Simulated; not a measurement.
YbC2:

```
Yb C
1.0
    -1.90792    1.90792    3.21379
     1.90792   -1.90792    3.21379
     1.90792    1.90792   -3.21379
Yb C
1 2
Direct
  0.00000 0.00000 0.00000
  0.40192 0.40192 0.00000
  0.59808 0.59808 0.00000
```

The cell comes from a database or a generator and needn't be the stable form of this composition.

- Program: an electronic-structure code
- Task: relaxation of cell and atoms
- Functional: PBE
- Dispersion: D4
- Potentials or basis: built-in PAW
- Cutoff: 420 eV (not typed: the program's choice for these potentials)
- k mesh: 10 × 10 × 10
- Occupations: fermi-dirac, width 0.05 eV
- Spin: collinear spin, ferromagnetic start
- Starting moments: [1.0, 0.0, 0.0] μB

At the start: volume 15.60 Å³/atom.

Problem. Where does the relaxation end?

Solution. It ends after 8 steps and the volume is 13.69 Å³/atom (-12.3 %); space group I4/mmm (No. 139, to 0.05 Å); moment 0.12 μB per cell.

The path:
| step | energy change (eV) | largest force (eV/Å) | volume (Å³) |
| --- | --- | --- | --- |
| 1 | 0.0000 | 1.5231 | 46.79 |
| 2 | -0.1725 | 0.5617 | 41.50 |
| 3 | -0.1798 | 0.1804 | 41.08 |
| 4 | -0.1804 | 0.0226 | 41.19 |
| 5 | -0.1805 | 0.0005 | 41.17 |
| 6 | -0.1757 | 0.0052 | 41.17 |
| 7 | -0.1759 | 0.0044 | 41.06 |
| 8 | -0.1757 | 0.0045 | 41.06 |

Final structure:
```xyz
3
Lattice="-1.8266 1.8266 3.0763 1.8266 -1.8266 3.0763 1.8266 1.8266 -3.0763" Properties=species:S:1:pos:R:3 pbc="T T T"
Yb    0.0000    0.0000    0.0000
C     0.0000    0.0000    2.4358
C     0.0000    0.0000    3.7168
```

Caveat: the plane-wave basis is chosen anew once the cell has moved, so the energies of steps on either side of that aren't comparable; without U or exact exchange the f levels are misplaced, which can close gaps and shift moments and volumes; pairwise dispersion overbinds metals, which lowers pressure and volume; the starting moments weren't kept.

Cost: the PBE+D4 cell relaxation behind this (3 atoms in its input) took 80 s of wall time on 2 threads of Arm Neoverse V1, with a peak memory of 0.45 GiB. The command was `dft run input.yaml --threads 2 --pin off --max-ram 5632MiB --backend cpu --events-out ev --progress --plain --runs-dir out`. The host was shared, and the program was a development build.
